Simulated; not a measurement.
Crystal: YbB6.

```xyz
7
Lattice="4.1444 0.0000 0.0000 0.0000 4.1444 0.0000 0.0000 0.0000 4.1444" Properties=species:S:1:pos:R:3 pbc="T T T"
Yb    0.0000    0.0000    0.0000
B     2.0722    2.0722    3.2865
B     2.0722    2.0722    0.8579
B     2.0722    3.2865    2.0722
B     3.2865    2.0722    2.0722
B     2.0722    0.8579    2.0722
B     0.8579    2.0722    2.0722
```

Base run:

| Property | Result |
| --- | --- |
| Program | unnamed code |
| Functional | RPBE |
| Potentials or basis | built-in PAW |
| Cutoff | 420 eV (not typed: the program's choice for these potentials) |
| k mesh | 5 × 5 × 5 |
| Occupations | fermi-dirac, width 0.05 eV |
| Spin | collinear spin, ferromagnetic start |
| Starting moments | [1.0, 0.0, 0.0, 0.0, 0.0, 0.0, 0.0] μB |

Its results: band gap on the k mesh none (metal or under the smearing width); pressure 3.6 GPa; net moment 0.00 μB per cell; largest force 1.727 eV/Å.

Problem. The run is repeated on the same cell with these changes: functional from RPBE to revPBE. What comes out?

Solution. Band gap on the k mesh none (metal or under the smearing width); pressure 2.8 GPa; net moment 0.00 μB per cell; largest force 1.708 eV/Å.

Caveats: spin-orbit coupling is left out, which moves the levels of the heavy elements; without U or exact exchange the f levels are misplaced, which can shift volumes; the PAW data sets come from PBE, with cores solved anew for the run's functional, which leaves a small shift of forces and pressure; forces of over 1 eV/Å show positions far from the minimum, so gaps and moduli don't describe the material at rest; the starting moments weren't kept.

Wall-clock times with 7 atoms in the input: revPBE band structure, 3.9 s; RPBE band structure, 5.2 s. They ran on 4 threads of Arm Neoverse V2. Launch command: `dft run input.yaml --threads 4 --pin off --max-ram 11264MiB --backend cpu --events-out ev --progress --plain --runs-dir out`. Each time covers all that its run computed. The hosts were shared, so the times are rough. The program was a development build.
